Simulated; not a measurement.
What DFT gives for Rb$_{2}$GeF$_{6}$

```
Rb F Ge
1.0
     5.79119    0.00000    0.00000
    -2.89559    5.01532    0.00000
     0.00000    0.00000    4.76629
Rb F Ge
2 6 1
Cartesian
  -0.0003 3.3437 3.3126
  2.8959 1.6716 1.4537
  -1.6447 4.2931 1.0152
  0.0000 1.4444 1.0152
  1.6447 4.2931 1.0152
  4.5403 0.7222 3.7511
  1.2509 0.7222 3.7511
  2.8956 3.5709 3.7511
  0.0000 0.0000 0.0000
```

Single point with PBE, no spin polarisation. Cutoff 420 eV, PAW datasets, 5×5×6 Γ-centred k mesh, fermi-dirac filling (width 0.1 eV).

Formation energy: -2.69 eV an atom against the elements' usual phases (free molecules for gases, crystals otherwise, with no correction for O₂ or N₂), so it is bound against them; other compounds may still compete. Relaxing would lower it.
Forces: The largest is on F3 (and as large on other atoms): 1.75 eV/Å, components (1.33, -0.77, 0.85). It makes 174° with the line to a nearest neighbour, Ge9 at 1.77 Å, pointing away from it.
Stress: The pressure is 9.3 GPa (compression positive), so with the atoms held at these fractions the cell would first expand; the forces are large, so a full relaxation may end otherwise. The principal stresses 8.4, 9.7, 9.7 GPa differ, so its shape would change too.
Band edges: Within 0.7 eV of the edges, the states project mainly on F p (99 %) below the gap and on Rb s (52 %), F s (17 %) and Ge s (16 %) above it.
Electronic structure: The gap is 6.79 eV, indirect (the least direct gap found is 6.80 eV). A semilocal functional usually gives too small a gap.

Origin: a database entry at a rescaled volume. Caveats: atoms or cell far from equilibrium.

Run time: the run behind this (9 atoms in its input) needed 68 s of wall time on one thread (processor not recorded). The program was a development build.
